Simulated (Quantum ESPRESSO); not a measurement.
CdO2:

```
Cd O
1.0
     3.47623    0.00000    0.00000
    -1.73811    3.01050    0.00000
     0.00000    0.00000    4.14808
Cd O
1 2
Direct
  0.00000 0.00000 0.00000
  0.33333 0.66667 0.24422
  0.66667 0.33333 0.75578
```

The cell comes from a database or a generator and needn't be the stable form of this composition.

```yaml
Program: Quantum ESPRESSO 7.5
Task: single point
Functional: PBE
Potentials_or_basis: SSSP 1.3 efficiency PBE
Cutoff: 816 eV
Density_cutoff: 6531 eV
k_mesh: 9 × 9 × 7
Occupations: fermi-dirac, width 0.05 eV
Spin: no spin polarisation
```

On this cell: pressure -5.3 GPa; largest force 0.064 eV/Å; band gap on the k mesh none (metal or under the smearing width).

The same run follows on a disturbed copy (atoms moved at random, drawn with an rms of 0.05 Å):

```
CELL_PARAMETERS angstrom
3.47623 0.00000 0.00000
-1.73811 3.01050 0.00000
0.00000 0.00000 4.14808
ATOMIC_POSITIONS crystal
Cd 0.99450 0.00472 0.99246
O 0.34136 0.66529 0.24291
O 0.68025 0.34163 0.74211
```

Problem. What changes?

Solution. The energy (extrapolated to zero smearing) moves by +7.0 meV/atom; pressure -6.1 GPa; largest force 0.533 eV/Å; band gap on the k mesh none (metal or under the smearing width).

Forces in eV/Å, atoms in the order of the input:
```
Cd   0.532 -0.038  0.003
O   -0.263  0.008 -0.154
O   -0.269  0.029  0.151
```

Stress tensor (GPa, compression positive):
```
-5.79  0.01  0.03
 0.01 -6.06  0.00
 0.03  0.00 -6.35
```

Timing: of two timed runs behind this (PBE single point; inputs of 3 atoms), the shorter took 48 s of wall time and the longer 2.8 min, on one thread of Arm Neoverse V2. Launch command of the longer: `OMP_NUM_THREADS=1 pw.x -in pw.in > pw.out`. The hosts were shared with other jobs.
